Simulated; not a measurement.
The system is ZnPt.

```xyz
2
Lattice="2.8640 0.0000 0.0000 0.0000 2.8640 0.0000 0.0000 0.0000 3.5100" Properties=species:S:1:pos:R:3 pbc="T T T"
Pt    0.0000    0.0000    0.0000
Zn    1.4320    1.4320    1.7550
```

Base run:

```yaml
Program: an electronic-structure code
Functional: BLYP
Potentials_or_basis: built-in PAW
Cutoff: 420 eV
Density_cutoff: 1680 eV
k_mesh: 9 × 9 × 8
Occupations: fermi-dirac, width 0.05 eV
Spin: no spin polarisation
```

Its results: band gap on the k mesh none (metal or under the smearing width); pressure 12.8 GPa.

Q: The run is repeated on the same cell with these changes: functional from BLYP to r2SCAN; cutoff from 420 eV to 500 eV; density cutoff from 1680 eV to 2000 eV. What comes out?

A: Band gap on the k mesh none (metal or under the smearing width); pressure -3.2 GPa.

Caveats: the PAW data sets come from PBE, with cores solved anew for the run's functional, which leaves a small shift of forces and pressure; the potentials were made for another functional, which shifts forces and pressure (some runs).

Not every run made on this cell is shown here.

Wall-clock times with 2 atoms in the input: BLYP band structure, 3 s; r2SCAN band structure, 6.3 s. They ran on 2 threads of Arm Neoverse V1. The times give a sense of scale, and aren't a controlled comparison. The hosts were shared, so the times are rough. The program was a development build.
